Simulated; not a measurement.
An input and the part of its output that reports the observables at the nuclei.

The start is an entry of the Crystallography Open Database (COD).

```yaml
crystal:
  lattice:
    - [8.56092, 0.0, 0.0]
    - [0.0, 6.61711, 0.0]
    - [0.0, 0.0, 7.65067]
  atoms:
    - { symbol: Rb, position: [0.68628, 0.25, 0.0] }
    - { symbol: Rb, position: [0.31372, 0.75, 0.5] }
    - { symbol: Rb, position: [0.31372, 0.75, 0.0] }
    - { symbol: Rb, position: [0.68628, 0.25, 0.5] }
    - { symbol: C, position: [0.3191, 0.2683, 0.25] }
    - { symbol: C, position: [0.6809, 0.7317, 0.75] }
    - { symbol: C, position: [0.3191, 0.2317, 0.75] }
    - { symbol: C, position: [0.6809, 0.7683, 0.25] }
    - { symbol: C, position: [0.0733, 0.1549, 0.25] }
    - { symbol: C, position: [0.9267, 0.8451, 0.75] }
    - { symbol: C, position: [0.0733, 0.3451, 0.75] }
    - { symbol: C, position: [0.9267, 0.6549, 0.25] }
    - { symbol: "N", position: [0.9447, 0.146, 0.25] }
    - { symbol: "N", position: [0.0553, 0.854, 0.75] }
    - { symbol: "N", position: [0.9447, 0.354, 0.75] }
    - { symbol: "N", position: [0.0553, 0.646, 0.25] }
    - { symbol: "N", position: [0.218, 0.1163, 0.25] }
    - { symbol: "N", position: [0.782, 0.8837, 0.75] }
    - { symbol: "N", position: [0.218, 0.3837, 0.75] }
    - { symbol: "N", position: [0.782, 0.6163, 0.25] }
    - { symbol: "N", position: [0.418, 0.3836, 0.25] }
    - { symbol: "N", position: [0.582, 0.6164, 0.75] }
    - { symbol: "N", position: [0.418, 0.1164, 0.75] }
    - { symbol: "N", position: [0.582, 0.8836, 0.25] }
kpoints:
  mp_grid: { grid: [4, 4, 4] }
scf:
  occupations: { method: fermi_dirac, width: 0.02 }
hamiltonian:
  xc: pbe
  pseudopotentials: { kind: paw }
output:
  forces: true
  stress: true
  populations: true
  efg:
    quadrupole_moments_barn: { Rb: 0.1335, "N": 0.02044 }
    contact_densities: true
  write_density: true
  write_potential: true
  elf: true
  volumetric_format: npy
relax:
  f_tol: 0.02
  max_steps: 60
```

```sh
dft run input.yaml --threads 1 --pin off --max-ram 3072MiB --backend cpu --events-out ev --progress --plain --runs-dir out
```

The run relaxes the ions first, and the block belongs to the relaxed positions.

Of the output, the block on the nuclei alone is shown; the set-up, the SCF iterations, energies, forces and stress are cut. One atom of each set with nearly equal values is shown.

```
--- PAW observables at the nuclei: V_zz in 10²¹ V/m², potentials from the cell's mean, atoms counted from 1 ---
  atom   1  Rb V_zz =    +2.414494   η = 0.3740   by run symmetry: allowed   C_q = +7.7940 MHz
            electrostatic potential = -5302.528989 V   contact ρ = 361969.360458 e/Å³
  atom   5  C  V_zz =    -2.563072   η = 0.1674   by run symmetry: allowed
            electrostatic potential = -408.542392 V   contact ρ = 869.089161 e/Å³
  atom   9  C  V_zz =    -2.243043   η = 0.0752   by run symmetry: allowed
            electrostatic potential = -408.793631 V   contact ρ = 868.948719 e/Å³
  atom  13  N  V_zz =    -3.962634   η = 0.4875   by run symmetry: allowed   C_q = -1.9585 MHz
            electrostatic potential = -509.806964 V   contact ρ = 1417.297992 e/Å³
  atom  17  N  V_zz =    +7.896090   η = 0.3903   by run symmetry: allowed   C_q = +3.9025 MHz
            electrostatic potential = -507.780187 V   contact ρ = 1411.616715 e/Å³
  atom  21  N  V_zz =    -3.517140   η = 0.5810   by run symmetry: allowed   C_q = -1.7383 MHz
            electrostatic potential = -509.547484 V   contact ρ = 1417.109170 e/Å³
```

The relaxation (8 steps) took 9.8 min of wall time (9.9 min of CPU time) and 1.2 GiB at its peak, on 1 thread of Arm Neoverse V2 (aarch64; 8 cores open to the job, memory cap 3.0 GiB, no GPU), a shared host with a load of 0.5 a core.

Without spin–orbit coupling (the program notes it for Rb) the gradients can shift by some per cent, and by up to a factor of two, as the program warns. The database positions were far from equilibrium, so the relaxed structure may not be the compound's real one.
